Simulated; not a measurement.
A (111) slab of TiSi (Cmmm (No. 65)), 20 planes, outer planes Ti (top) and Si (bottom), with 40 atoms (Ti20Si20) in a surface cell of A = 45.161 Å², as cut from the bulk:

```
CELL_PARAMETERS angstrom
5.56905 0.00000 0.00000
-2.36567 8.10928 0.00000
0.00000 0.00000 27.29951
ATOMIC_POSITIONS crystal
Si 0.43772 0.28466 0.27473
Si 0.93772 0.28466 0.27473
Ti 0.84376 0.56347 0.29844
Ti 0.34376 0.56347 0.29844
Si 0.24980 0.84228 0.32216
Si 0.74980 0.84228 0.32216
Ti 0.15584 0.12109 0.34587
Ti 0.65584 0.12109 0.34587
Si 0.06188 0.39990 0.36958
Si 0.56188 0.39990 0.36958
Ti 0.46792 0.67871 0.39329
Ti 0.96792 0.67871 0.39329
Si 0.87396 0.95751 0.41701
Si 0.37396 0.95751 0.41701
Ti 0.78000 0.23633 0.44072
Ti 0.28000 0.23633 0.44072
Si 0.68605 0.51514 0.46443
Si 0.18605 0.51514 0.46443
Ti 0.09209 0.79394 0.48814
Ti 0.59209 0.79394 0.48814
Si 0.49813 0.07275 0.51186
Si 0.99813 0.07275 0.51186
Ti 0.40417 0.35156 0.53557
Ti 0.90417 0.35156 0.53557
Si 0.31021 0.63037 0.55928
Si 0.81021 0.63037 0.55928
Ti 0.71625 0.90918 0.58299
Ti 0.21625 0.90918 0.58299
Si 0.12229 0.18799 0.60671
Si 0.62229 0.18799 0.60671
Ti 0.02833 0.46680 0.63042
Ti 0.52833 0.46680 0.63042
Si 0.93437 0.74561 0.65413
Si 0.43437 0.74561 0.65413
Ti 0.34041 0.02442 0.67784
Ti 0.84041 0.02442 0.67784
Si 0.74645 0.30323 0.70156
Si 0.24645 0.30323 0.70156
Ti 0.65249 0.58204 0.72527
Ti 0.15249 0.58204 0.72527
```

Computed with an electronic-structure code, DFT PBE, scalar-relativistic, plane waves, PAW. Settings: cutoff 420 eV, Γ-centred mesh 7×5×1 on the computed 40-atom cell, Gaussian smearing of 0.10 eV; no spin polarisation. The cell repeats along c with a dipole correction in the vacuum.

Against the same 40 atoms in the bulk, the slab as cut lies 10.400 eV higher and the relaxed slab 9.113 eV higher.

Question: Work out the surface energy before and after relaxation.

Answer: The slab has two faces, so γ = (E_slab − N·E_bulk)/(2A), the mean of both. As cut: 10.400/(2 × 45.161) = 0.1151 eV/Å², and 1 eV/Å² = 16.02 J/m², so γ = 1.84 J/m². Relaxed: 9.113/(2 × 45.161) = 0.1009 eV/Å² = 1.62 J/m². Relaxation recovers 12 % of the cost of cutting.

Question: What is the ideal work of this cut, per area?

Answer: Griffith's ideal work is 2γ: 3.69 J/m² if the new faces stay rigid, 3.23 J/m² if they relax. One thickness was run, 20 planes, so γ can still shift with it.

Wall-clock times, where recorded: PBE single point (2 runs, 8 to 40 atoms), 7.9 s to 2.3 min each on 4 threads of Intel Xeon 6975P-C (Granite Rapids); PBE cell relaxation (8 atoms), 8.4 min on one thread of Intel Xeon Platinum 8259CL (Skylake/Cascade Lake); PBE relaxation (40 atoms), 13 min on 4 threads of Intel Xeon 6975P-C (Granite Rapids). Launch command of the longest: `dft run input.yaml --threads 4 --pin off --max-ram 10240MiB --backend cpu --events-out ev --progress --plain --runs-dir out`. Each time covers all that its run computed. The hosts were shared with other jobs. The program was a development build.
